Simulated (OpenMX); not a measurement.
# CdS (Greenockite) (P6_3mc) in OpenMX: reference runs

Reference runs on CdS (Greenockite): the cell as given, and energy against volume gives the equilibrium volume and stiffness.

Program: OpenMX 3.8.5. These are calculated values, not measurements. Logs are shortened: lines on timing, memory, paths and dates and some standing lists are left out, and cuts for length are marked.

**What was measured.**

“Isotope dependence of band-gap energy”, 2008, arxiv:0807.2152 quotes, for a bulk crystal of CdS: band gap 2.5809 ± 0.0002 eV.

How close the calculation comes is told below.

## (1) Starting point

It takes space group P6_3mc (No. 186, hexagonal). The conventional cell has a = 4.150 Å, b = 4.150 Å, c = 6.737 Å, α = 90.00°, β = 90.00°, γ = 120.00°. Cd (site symmetry 3m) is surrounded by 4 S at 2.53 to 2.54 Å. S (site symmetry 3m) has 4 Cd at 2.53 to 2.54 Å as nearest neighbours.

## (2) Single point, PBE

File CdS.dat:

```
System.CurrrentDirectory             ./
System.Name                          CdS
DATA.PATH                            ./DFT_DATA13
level.of.stdout                      1
level.of.fileout                     0
Species.Number                       2
<Definition.of.Atomic.Species
  Cd  Cd7.0-s3p2d2           Cd_PBE13
  S   S7.0-s2p2d1f1          S_PBE13
Definition.of.Atomic.Species>

Atoms.Number                         4
Atoms.SpeciesAndCoordinates.Unit     FRAC
<Atoms.SpeciesAndCoordinates
    1  Cd    0.6666666667    0.3333333333    0.5000000000   6.000  6.000
    2  Cd    0.3333333333    0.6666666667    0.0000000000   6.000  6.000
    3  S     0.6666666667    0.3333333333    0.8750000000   3.000  3.000
    4  S     0.3333333333    0.6666666667    0.3750000000   3.000  3.000
Atoms.SpeciesAndCoordinates>

Atoms.UnitVectors.Unit               Ang
<Atoms.UnitVectors
     4.1500000000    0.0000000000    0.0000000000
    -2.0750000000    3.5940054257    0.0000000000
     0.0000000000    0.0000000000    6.7370000000
Atoms.UnitVectors>

scf.XcType                           GGA-PBE
scf.SpinPolarization                 off
scf.ElectronicTemperature            580.226
scf.energycutoff                     500.0
scf.maxIter                          100
scf.EigenvalueSolver                 band
scf.Kgrid                            7 7 5
scf.Mixing.Type                      rmm-diisk
scf.Init.Mixing.Weight               0.05
scf.Min.Mixing.Weight                0.001
scf.Max.Mixing.Weight                0.3
scf.Mixing.History                   25
scf.Mixing.StartPulay                8
scf.criterion                        1.0e-8
scf.stress.tensor                    on
MD.Type                              nomd
```

Potentials or basis: OpenMX 2013 PBE set, Cd7.0-s3p2d2, S7.0-s2p2d1f1, grid cutoff 500 Ry.

Command:

```console
$ openmx CdS.dat -nt 1 > CdS.std
```

CdS.out:

```text
Required cutoff energy (Ryd) for 3D-grids = 500.0000
      Used cutoff energy (Ryd) for 3D-grids = 492.9775, 492.9775, 493.2351
  Num. of grids of a-, b-, and c-axes = 48, 48, 90

  Num.Grid1.    48
  Num.Grid2.    48
  Num.Grid3.    90

  Cell_Volume =    678.093965930882 (Bohr^3)
  GridVol     =      0.003270129080 (Bohr^3)
  Cell vectors (bohr) of the grid cell (gtv)
    gtv_a =  0.163382559429,  0.000000000000,  0.000000000000
    gtv_b = -0.081691279715,  0.141493447001,  0.000000000000
    gtv_c =  0.000000000000,  0.000000000000,  0.141456488723
    |gtv_a| =  0.163382559429
    |gtv_b| =  0.163382559429
    |gtv_c| =  0.141456488723

***********************************************************

***********************************************************
                  SCF history at MD= 1
***********************************************************

   SCF=   1  NormRD=  1.000000000000  Uele= -14.771298283254
   SCF=   2  NormRD=  1.534863173592  Uele= -14.824756221519
   SCF=   3  NormRD=  1.495729337401  Uele= -14.835583203074
   SCF=   4  NormRD=  0.775778549261  Uele= -15.048859801639
   SCF=   5  NormRD=  0.463640862530  Uele= -15.137832242715
   SCF=   6  NormRD=  0.312222351543  Uele= -15.175654039528
   SCF=   7  NormRD=  0.221909579567  Uele= -15.192992079550
   SCF=   8  NormRD=  0.160388367563  Uele= -15.201827616569
   SCF=   9  NormRD=  0.012522870866  Uele= -15.214274351305
   SCF=  10  NormRD=  0.002510981966  Uele= -15.217928315509
   SCF=  11  NormRD=  0.000852825412  Uele= -15.216077530083
   SCF=  12  NormRD=  0.000036954906  Uele= -15.216220079002
   SCF=  13  NormRD=  0.000004494243  Uele= -15.216204827576
   SCF=  14  NormRD=  0.000001582483  Uele= -15.216204398277
   SCF=  15  NormRD=  0.000000416001  Uele= -15.216204637953
   SCF=  16  NormRD=  0.000000019979  Uele= -15.216204665691
   SCF=  17  NormRD=  0.000000003911  Uele= -15.216204672970

***********************************************************
        Total energy (Hartree) at MD = 1
***********************************************************

  Uele.        -15.216204672970

  Ukin.         86.280643213689
  UH0.       -1208.274591766502
  UH1.           0.029499601428
  Una.         -71.610800558651
  Unl.          -2.741552061548
  Uxc0.        -18.053657538677
  Uxc1.        -18.053657538677
  Ucore.      1104.671563685945
  Uhub.          0.000000000000
  Ucs.           0.000000000000
  Uzs.           0.000000000000
  Uzo.           0.000000000000
  Uef.           0.000000000000
  UvdW           0.000000000000
  Utot.       -127.752552962994

  Note:

  Utot = Ukin+UH0+UH1+Una+Unl+Uxc0+Uxc1+Ucore+Uhub+Ucs+Uzs+Uzo+Uef+UvdW

  Uene:   band energy
  Ukin:   kinetic energy
  UH0:    electric part of screened Coulomb energy
  UH1:    difference electron-electron Coulomb energy
  Una:    neutral atom potential energy
  Unl:    non-local potential energy
  Uxc0:   exchange-correlation energy for alpha spin
  Uxc1:   exchange-correlation energy for beta spin
  Ucore:  core-core Coulomb energy
  Uhub:   LDA+U energy
  Ucs:    constraint energy for spin orientation
  Uzs:    Zeeman term for spin magnetic moment
  Uzo:    Zeeman term for orbital magnetic moment
  Uef:    electric energy by electric field
  UvdW:   semi-empirical vdW energy

  (see also PRB 72, 045121(2005) for the energy contributions)

  Chemical potential (Hartree)      -0.174224916846

***********************************************************
           Eigenvalues (Hartree) of SCF KS-eq.
***********************************************************

   Chemical Potential (Hatree) =  -0.17422491684556
   Number of States            =  35.99999999999994
   Eigenvalues
              Up-spin           Down-spin

   kloop=0
   k1=  -0.42857 k2=  -0.42857 k3=  -0.40000

    1   -0.63492156262863  -0.63492156262863
    2   -0.63377082089334  -0.63377082089334
    3   -0.47699582016017  -0.47699582016017
    4   -0.47544835514718  -0.47544835514718
    5   -0.47538242240094  -0.47538242240094
    6   -0.47296652314502  -0.47296652314502
[... 45 lines left out ...]
   23    0.04994717759429   0.04994717759429
   24    0.09893671451657   0.09893671451657
   [... 54 higher levels ...]

   [... 120 further k-points ...]

   kloop=122
   k1=   0.00000 k2=  -0.00000 k3=   0.00000

    1   -0.65174399272234  -0.65174399272234
    2   -0.63667691639260  -0.63667691639260
    3   -0.48208242230059  -0.48208242230059
    4   -0.48162321806476  -0.48162321806476
    5   -0.48125906332768  -0.48125906332768
    6   -0.47855478398798  -0.47855478398798
[... 16 lines left out ...]
   23    0.05202422993644   0.05202422993644
   24    0.07958253689414   0.07958253689414
   [... 54 higher levels ...]

***********************************************************
                   Mulliken populations
***********************************************************

  Total spin moment (muB)   0.000000000

[... 22 lines left out ...]
  pz          0    0.126549631  0.126549631   0.253099262   0.000000000
   sum over m      0.384179919  0.384179919   0.768359838   0.000000000
  px          1   -0.005074425 -0.005074425  -0.010148850   0.000000000
  py          1   -0.005063268 -0.005063268  -0.010126536   0.000000000
  pz          1   -0.007538142 -0.007538142  -0.015076285   0.000000000
   sum over m     -0.017675835 -0.017675835  -0.035351671   0.000000000
   sum over m+mul  0.366504084  0.366504084   0.733008168   0.000000000
  d3z^2-r^2   0    0.991460885  0.991460885   1.982921769   0.000000000
  dx^2-y^2    0    0.992554602  0.992554602   1.985109205   0.000000000
  dxy         0    0.992581292  0.992581292   1.985162584   0.000000000
[... 48 lines left out ...]
   sum over m     -0.008008409 -0.008008409  -0.016016817   0.000000000
   sum over m+mul  0.901492173  0.901492173   1.802984346   0.000000000
  px          0    0.750431451  0.750431451   1.500862903   0.000000000
  py          0    0.750401581  0.750401581   1.500803162   0.000000000
  pz          0    0.749027934  0.749027934   1.498055869   0.000000000
   sum over m      2.249860967  2.249860967   4.499721934   0.000000000
  px          1   -0.010778570 -0.010778570  -0.021557140   0.000000000
  py          1   -0.010767372 -0.010767372  -0.021534744   0.000000000
  pz          1   -0.011057265 -0.011057265  -0.022114530   0.000000000
   sum over m     -0.032603207 -0.032603207  -0.065206415   0.000000000
   sum over m+mul  2.217257759  2.217257759   4.434515519   0.000000000
  d3z^2-r^2   0    0.011506654  0.011506654   0.023013309   0.000000000
  dx^2-y^2    0    0.009772587  0.009772587   0.019545174   0.000000000
  dxy         0    0.009771154  0.009771154   0.019542307   0.000000000
  dxz         0    0.008724411  0.008724411   0.017448821   0.000000000
  dyz         0    0.008723318  0.008723318   0.017446635   0.000000000
   sum over m      0.048498124  0.048498124   0.096996247   0.000000000
   sum over m+mul  0.048498124  0.048498124   0.096996247   0.000000000
  f5z^2-3r^2  0   -0.000274066 -0.000274066  -0.000548132   0.000000000
  f5xz^2-xr^2 0   -0.001812626 -0.001812626  -0.003625253   0.000000000
  f5yz^2-yr^2 0   -0.001808463 -0.001808463  -0.003616925   0.000000000
  fzx^2-zy^2  0    0.000804532  0.000804532   0.001609065   0.000000000
  fxyz        0    0.000791124  0.000791124   0.001582247   0.000000000
  fx^3-3*xy^2 0   -0.003229905 -0.003229905  -0.006459811   0.000000000
  f3yx^2-y^3  0    0.001425459  0.001425459   0.002850918   0.000000000
   sum over m     -0.004103946 -0.004103946  -0.008207892   0.000000000
   sum over m+mul -0.004103946 -0.004103946  -0.008207892   0.000000000

    4    S          Up spin      Down spin     Sum           Diff
            multiple
  s           0    0.909500582  0.909500582   1.819001164   0.000000000
   sum over m      0.909500582  0.909500582   1.819001164   0.000000000
  s           1   -0.008008409 -0.008008409  -0.016016817   0.000000000
   sum over m     -0.008008409 -0.008008409  -0.016016817   0.000000000
   sum over m+mul  0.901492173  0.901492173   1.802984346   0.000000000
  px          0    0.750431451  0.750431451   1.500862903   0.000000000
  py          0    0.750401581  0.750401581   1.500803162   0.000000000
  pz          0    0.749027934  0.749027934   1.498055869   0.000000000
   sum over m      2.249860967  2.249860967   4.499721933   0.000000000
  px          1   -0.010778570 -0.010778570  -0.021557140   0.000000000
  py          1   -0.010767372 -0.010767372  -0.021534744   0.000000000
  pz          1   -0.011057265 -0.011057265  -0.022114530   0.000000000
   sum over m     -0.032603207 -0.032603207  -0.065206415   0.000000000
   sum over m+mul  2.217257759  2.217257759   4.434515519   0.000000000
  d3z^2-r^2   0    0.011506654  0.011506654   0.023013309   0.000000000
  dx^2-y^2    0    0.009772587  0.009772587   0.019545174   0.000000000
  dxy         0    0.009771154  0.009771154   0.019542307   0.000000000
  dxz         0    0.008724411  0.008724411   0.017448821   0.000000000
  dyz         0    0.008723318  0.008723318   0.017446635   0.000000000
   sum over m      0.048498124  0.048498124   0.096996247   0.000000000
   sum over m+mul  0.048498124  0.048498124   0.096996247   0.000000000
  f5z^2-3r^2  0   -0.000274066 -0.000274066  -0.000548132   0.000000000
  f5xz^2-xr^2 0   -0.001812627 -0.001812627  -0.003625253   0.000000000
  f5yz^2-yr^2 0   -0.001808463 -0.001808463  -0.003616925   0.000000000
  fzx^2-zy^2  0    0.000804532  0.000804532   0.001609065   0.000000000
  fxyz        0    0.000791123  0.000791123   0.001582247   0.000000000
  fx^3-3*xy^2 0   -0.003229905 -0.003229905  -0.006459811   0.000000000
  f3yx^2-y^3  0    0.001425459  0.001425459   0.002850918   0.000000000
   sum over m     -0.004103946 -0.004103946  -0.008207892   0.000000000
   sum over m+mul -0.004103946 -0.004103946  -0.008207892   0.000000000

***********************************************************
       xyz-coordinates (Ang) and forces (Hartree/Bohr)
***********************************************************

<coordinates.forces
  4
    1    Cd     2.07500   1.19800   3.36850   0.000127734371 -0.000110608871 -0.001540084270
    2    Cd    -0.00000   2.39600   0.00000  -0.000127733710  0.000110608636 -0.001540084269
    3     S     2.07500   1.19800   5.89488   0.000137931567 -0.000116491841  0.001538088912
    4     S    -0.00000   2.39600   2.52637  -0.000137932229  0.000116492077  0.001538088911
coordinates.forces>

***********************************************************
       Fractional coordinates of the final structure
***********************************************************

     1     Cd     0.66666666670000   0.33333333330000   0.50000000000000
     2     Cd     0.33333333330000   0.66666666670000   0.00000000000000
     3      S     0.66666666670000   0.33333333330000   0.87500000000000
     4      S     0.33333333330000   0.66666666670000   0.37500000000000
```

It took 3.3 min on 1 thread of Intel Xeon 6975P-C (Granite Rapids), shared host; peak memory 1.3 GiB.

Results:

```
Free energy            : -3476.3241 eV
Pressure               : 2.7 GPa
Largest force          : 0.080 eV/Å
Band gap on the k mesh : 1.35 eV, direct
Mulliken charges       : Cd +0.33; S -0.33 e
```

Forces on the atoms (eV/Å):
```
Cd   0.007 -0.006 -0.079
Cd  -0.007  0.006 -0.079
S    0.007 -0.006  0.079
S   -0.007  0.006  0.079
```

Caveat: Mulliken charges move with the basis; the basis of atomic orbitals isn't converged, which shifts pressures, moduli and gaps.

## (3) Single point, PBE, 24.62 Å³/atom (volume scaled by 0.98)

Changes to CdS.dat since step 2:

```diff
@@ -22,5 +22,5 @@
 <Atoms.UnitVectors
-     4.1500000000    0.0000000000    0.0000000000
-    -2.0750000000    3.5940054257    0.0000000000
-     0.0000000000    0.0000000000    6.7370000000
+     4.1221468118    0.0000000000    0.0000000000
+    -2.0610734059    3.5698838571    0.0000000000
+     0.0000000000    0.0000000000    6.6917838725
 Atoms.UnitVectors>
@@ -30,3 +30,2 @@
 scf.ElectronicTemperature            580.226
-scf.energycutoff                     500.0
 scf.maxIter                          100
@@ -41,3 +40,4 @@
 scf.criterion                        1.0e-8
-scf.stress.tensor                    on
 MD.Type                              nomd
+scf.Ngrid                            48 48 90
+scf.energycutoff                     500.0
```

Potentials or basis: OpenMX 2013 PBE set, Cd7.0-s3p2d2, S7.0-s2p2d1f1, fixed grid of 48 × 48 × 90 points.

Command:

```console
$ openmx CdS.dat -nt 1 > CdS.std
```

It took 3 min on 1 thread of Intel Xeon 6975P-C (Granite Rapids), shared host; peak memory 1.3 GiB.

Results (log left out):

```
Free energy            : -3476.2817 eV
Largest force          : 0.085 eV/Å
Band gap on the k mesh : 1.41 eV, direct
Mulliken charges       : Cd +0.32; S -0.32 e
```

Caveat: Mulliken charges move with the basis; the basis of atomic orbitals isn't converged, which shifts pressures, moduli and gaps.

## (4) Single point, PBE, 25.62 Å³/atom (volume scaled by 1.02)

Changes to CdS.dat since step 3:

```diff
@@ -22,5 +22,5 @@
 <Atoms.UnitVectors
-     4.1221468118    0.0000000000    0.0000000000
-    -2.0610734059    3.5698838571    0.0000000000
-     0.0000000000    0.0000000000    6.6917838725
+     4.1774842447    0.0000000000    0.0000000000
+    -2.0887421223    3.6178074798    0.0000000000
+     0.0000000000    0.0000000000    6.7816171943
 Atoms.UnitVectors>
```

Command:

```console
$ openmx CdS.dat -nt 1 > CdS.std
```

Run time: 2.8 min. Hardware: 1 thread of Intel Xeon 6975P-C (Granite Rapids), shared host; peak memory 1.2 GiB.

It converged, with:

```
Free energy            : -3476.3501 eV
Largest force          : 0.075 eV/Å
Band gap on the k mesh : 1.29 eV, direct
Mulliken charges       : Cd +0.33; S -0.33 e
```

Caveat: Mulliken charges move with the basis; the basis of atomic orbitals isn't converged, which shifts pressures, moduli and gaps.

## (5) Single point, PBE, 24.12 Å³/atom (volume scaled by 0.96)

Changes to CdS.dat since step 4:

```diff
@@ -22,5 +22,5 @@
 <Atoms.UnitVectors
-     4.1774842447    0.0000000000    0.0000000000
-    -2.0887421223    3.6178074798    0.0000000000
-     0.0000000000    0.0000000000    6.7816171943
+     4.0939120434    0.0000000000    0.0000000000
+    -2.0469560217    3.5454318304    0.0000000000
+     0.0000000000    0.0000000000    6.6459482979
 Atoms.UnitVectors>
```

Command:

```console
$ openmx CdS.dat -nt 1 > CdS.std
```

It took 2.8 min on 1 thread of Intel Xeon 6975P-C (Granite Rapids), shared host; peak memory 1.3 GiB.

The run converged. Its results:

```yaml
Free_energy: -3476.2208 eV
Largest_force: 0.089 eV/Å
Band_gap_on_the_k_mesh: 1.47 eV, direct
Mulliken_charges: Cd +0.32; S -0.32 e
```

Caveat: Mulliken charges move with the basis; the basis of atomic orbitals isn't converged, which shifts pressures, moduli and gaps.

## (6) Single point, PBE, 26.13 Å³/atom (volume scaled by 1.04)

Changes to CdS.dat since step 5:

```diff
@@ -22,5 +22,5 @@
 <Atoms.UnitVectors
-     4.0939120434    0.0000000000    0.0000000000
-    -2.0469560217    3.5454318304    0.0000000000
-     0.0000000000    0.0000000000    6.6459482979
+     4.2046115259    0.0000000000    0.0000000000
+    -2.1023057629    3.6413003944    0.0000000000
+     0.0000000000    0.0000000000    6.8256549035
 Atoms.UnitVectors>
```

Potentials or basis: OpenMX 2013 PBE set, Cd7.0-s3p2d2, S7.0-s2p2d1f1, fixed grid of 48 × 48 × 90 points.

Command:

```console
$ openmx CdS.dat -nt 1 > CdS.std
```

It took 2.7 min on 1 thread of Intel Xeon 6975P-C (Granite Rapids), shared host; peak memory 1.2 GiB.

Results (log left out):

- Free energy: -3476.3620 eV
- Largest force: 0.071 eV/Å
- Band gap on the k mesh: 1.23 eV, direct
- Mulliken charges: Cd +0.33; S -0.33 e

Caveat: Mulliken charges move with the basis; the basis of atomic orbitals isn't converged, which shifts pressures, moduli and gaps.

## (7) Single point, PBE, 23.61 Å³/atom (volume scaled by 0.94)

Changes to CdS.dat since step 6:

```diff
@@ -22,5 +22,5 @@
 <Atoms.UnitVectors
-     4.2046115259    0.0000000000    0.0000000000
-    -2.1023057629    3.6413003944    0.0000000000
-     0.0000000000    0.0000000000    6.8256549035
+     4.0652823512    0.0000000000    0.0000000000
+    -2.0326411756    3.5206377897    0.0000000000
+     0.0000000000    0.0000000000    6.5994716144
 Atoms.UnitVectors>
```

Command:

```console
$ openmx CdS.dat -nt 1 > CdS.std
```

Wall time 2.9 min (1 thread of Intel Xeon 6975P-C (Granite Rapids), shared host); peak memory 1.3 GiB.

Results (log left out):

- Free energy: -3476.1401 eV
- Largest force: 0.093 eV/Å
- Band gap on the k mesh: 1.53 eV, direct
- Mulliken charges: Cd +0.32; S -0.32 e

Caveat: Mulliken charges move with the basis; the basis of atomic orbitals isn't converged, which shifts pressures, moduli and gaps.

## (8) Single point, PBE, 26.63 Å³/atom (volume scaled by 1.06)

Changes to CdS.dat since step 7:

```diff
@@ -22,5 +22,5 @@
 <Atoms.UnitVectors
-     4.0652823512    0.0000000000    0.0000000000
-    -2.0326411756    3.5206377897    0.0000000000
-     0.0000000000    0.0000000000    6.5994716144
+     4.2313932131    0.0000000000    0.0000000000
+    -2.1156966065    3.6644940159    0.0000000000
+     0.0000000000    0.0000000000    6.8691315847
 Atoms.UnitVectors>
```

Command:

```console
$ openmx CdS.dat -nt 1 > CdS.std
```

Wall time 2.8 min (1 thread of Intel Xeon 6975P-C (Granite Rapids), shared host); peak memory 1.2 GiB.

The run converged. Its results:

```yaml
Free_energy: -3476.3606 eV
Largest_force: 0.066 eV/Å
Band_gap_on_the_k_mesh: 1.17 eV, direct
Mulliken_charges: Cd +0.33; S -0.33 e
```

Caveat: Mulliken charges move with the basis; the basis of atomic orbitals isn't converged, which shifts pressures, moduli and gaps.

## (9) Equation of state, PBE

Potentials or basis: OpenMX 2013 PBE set, Cd7.0-s3p2d2, S7.0-s2p2d1f1, fixed grid of 48 × 48 × 90 points.

This step only gathers the single runs of the series.

Results:

| Quantity | Value |
| --- | --- |
| Equilibrium volume | 26.32 Å³/atom |
| Bulk modulus at fixed shape and positions | 52 GPa |
| Pressure derivative of the bulk modulus | 4.7 |

Energy against volume, from the lowest point:
```
volume (Å³/atom)  energy (meV/atom)
          23.614              55.47
          24.116              35.31
          24.618              20.10
          25.121               9.49
          25.623               2.98
          26.126               0.00
          26.628               0.35
```

Caveat: volumes in these bases differ from converged ones by about 1 %, for some elements by several; the cell was scaled at fixed shape and fractional positions, which overstates the stiffness of a crystal with free parameters, most of all of layers and chains; the basis of atomic orbitals isn't converged, which shifts pressures, moduli and gaps.

## (10) Against experiment

Step 2. A measured gap of CdS is 2.5809 eV (quoted in “Isotope dependence of band-gap energy”, 2008, arxiv:0807.2152); the calculated 1.35 eV misses it by -1.23 eV. Spin-orbit coupling on Cd is left out. The value is that of PBE in an atomic basis (OpenMX 2013 PBE set, Cd7.0-s3p2d2, S7.0-s2p2d1f1, grid cutoff 500 Ry), whose error adds to the functional's,, without temperature or zero-point motion. Semilocal functionals fall short of measured gaps as a rule.
